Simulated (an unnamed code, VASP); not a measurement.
Given: the input of a run of the unnamed code on HfH2.

input.yaml

```yaml
crystal:
  lattice:
    - [-1.7154971189, 1.7154971189, 2.1510301712]
    - [1.7154971189, -1.7154971189, 2.1510301712]
    - [1.7154971189, 1.7154971189, -2.1510301712]
  atoms:
    - { symbol: Hf, position: [0.0, 0.0, 0.0] }
    - { symbol: H, position: [0.25, 0.75, 0.5] }
    - { symbol: H, position: [0.75, 0.25, 0.5] }
hamiltonian:
  xc: pbe
  pseudopotentials: { kind: paw }
kpoints:
  mp_grid: { grid: [11, 11, 11] }
scf:
  occupations: { method: fermi_dirac, width: 0.05 }
output:
  forces: true
  stress: true
  eigenvalues: true
```

Potentials or basis: unnamed-code PAW.

Launch:

```bash
$ dft run input.yaml --threads 2 --pin off --max-ram 5120MiB --backend cpu --events-out ev --progress --plain --runs-dir out
```

Question: Translate it to VASP 6.6.1. Potentials there: VASP PAW PBE potentials, release 64 (Hf_pv, H).

Answer: As run (the cutoff follows the program's own potentials):

The input INCAR:

```
  PREC = Accurate
  ENCUT = 520
  EDIFF = 1E-7
  ISMEAR = -1
  SIGMA = 0.05
  LREAL = F
  LASPH = T
  NELM = 100
  ALGO = Normal
  ISIF = 2
  LWAVE = F
  LCHARG = F
  GGA = PE
  NBANDS = 13
```

KPOINTS

```
Automatic mesh
0
Gamma
  11 11 11
```

File POSCAR:

```
HfH2
1.0
   -1.7154971189      1.7154971189      2.1510301712
    1.7154971189     -1.7154971189      2.1510301712
    1.7154971189      1.7154971189     -2.1510301712
Hf H
1 2
Direct
    0.0000000000      0.0000000000      0.0000000000
    0.2500000000      0.7500000000      0.5000000000
    0.7500000000      0.2500000000      0.5000000000
```

Potentials or basis: VASP PAW PBE potentials, release 64 (Hf_pv, H).

Command:

```console
$ cat potpaw_PBE.64/Hf_pv/POTCAR potpaw_PBE.64/H/POTCAR > POTCAR
$ mpirun -np 1 vasp_std > vasp.out
```

Both were run:

|  | VASP | unnamed code | unnamed code less VASP |
| --- | --- | --- | --- |
| gap on the k mesh at the Fermi level (eV) | none | none | - |
| pressure (GPa) | 5.1 | 5.9 | +0.81 |
| largest component of the traceless stress (GPa) | 0.74 | 0.80 | +0.051 |

A gap of «none» marks a metal or a gap that the smearing closes. The two sets of potentials don't hold the same shells in valence.

Spin-orbit coupling is left out, which matters for the levels of Hf.

Cost of the runs:

- unnamed code: 1.6 s of wall time on 2 threads of an Arm Neoverse V1, started by `dft run input.yaml --threads 2 --pin off --max-ram 5120MiB --backend cpu --events-out ev --progress --plain --runs-dir out`.

Each time is that of a single run on a shared host, so it is rough. A time includes anything else that the run computed. The unnamed code was a development build. These times show the scale of the cost.
